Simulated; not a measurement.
**VRu on a mismatched substrate**

The calculation used DFT PBE, scalar-relativistic, plane waves, PAW. Run with 420 eV cutoff, 14×14×14 k-mesh, Gaussian smearing of 0.10 eV, no spin polarisation.

Starting point, cell and atoms relaxed:

```yaml
crystal:
  lattice:
    - [3.00476, 0.00000, 0.00000]
    - [0.00000, 3.00476, 0.00000]
    - [0.00000, 0.00000, 3.00476]
  atoms:
    - { symbol: V, position: [0.50000, 0.50000, 0.50000] }
    - { symbol: Ru, position: [0.00000, 0.00000, 0.00000] }
```

The a-b plane is strained alike in both directions, as on a substrate, while c and the atoms relax within the symmetry that the strain leaves. Stress is positive in compression; energies are free energies at the smearing used, per atom. In a metal the modulus and the response of c depend on the k mesh and the smearing, and in simple metals such as Al they can be off by tens of per cent.

| strain (%) | c (Å) | σ in plane (GPa) | ΔE (meV/atom) |
| --- | --- | --- | --- |
| -3.0 | 3.1685 | 4.34 | 13.80 |
| -2.0 | 3.1055 | 3.44 | 7.20 |
| -1.0 | 3.0480 | 2.31 | 2.09 |
| +0.0 | 3.0048 | -0.03 | 0.00 |
| +1.0 | 2.9663 | -2.54 | 2.17 |
| +2.0 | 2.9284 | -4.71 | 8.34 |
| +3.0 | 2.8913 | -6.69 | 17.87 |

**Question.** Get the biaxial modulus twice, from the stresses and from the energies of the innermost pair.

**Answer.** From stress: M = −Δσ/Δε = (2.31 − (-2.54)) / 0.020 = 242 GPa. Two in-plane directions each store σε/2, so the energy density is Mε²: M = (mean ΔE)/(V ε²) = 2.13 meV / (13.564 Å³ × 0.010²) × 0.16022 GPa Å³/meV = 251 GPa. The two differ by 4 %: energies of a few meV carry noise.

**Question.** How well does Mε², with M from the stresses, predict the outermost points?

**Answer.** 18.5 meV predicted against 13.8 computed at -3.0 %; 18.5 meV predicted against 17.9 computed at +3.0 %. The departures hold terms beyond second order and the noise of the energies.

**Question.** How does c respond, and up to what thickness can a film with 1 % or 2 % misfit stay coherent on a thick substrate?

**Answer.** c answers with ε_c = −1.36 ε. In an isotropic solid that ratio is 2ν/(1 − ν), so ν = r/(2 + r) = 0.40. A film of thickness h stores Mε²h per area, 24.2 mJ/m² per nm at 1 %. The Matthews–Blakeslee balance for pure edge misfit dislocations, h = b/(8πf(1 + ν)) × (ln(h/b) + 1), with b taken as the in-plane vector a = 3.00 Å, solved by iteration, gives 2.7 nm at f = 1 % and 0.9 nm at 2 %. This is an isotropic estimate in which the moduli cancel; the real Burgers vector, glide system, anisotropy and slow kinetics can shift it by a factor of a few, mostly upward.

Wall-clock times with 2 atoms in the input, where recorded: PBE single point, 3.2 s; PBE cell relaxation (6 runs), 33 to 44 s each. They ran on one thread (processor not recorded). Each time covers all that its run computed. The program was a development build.
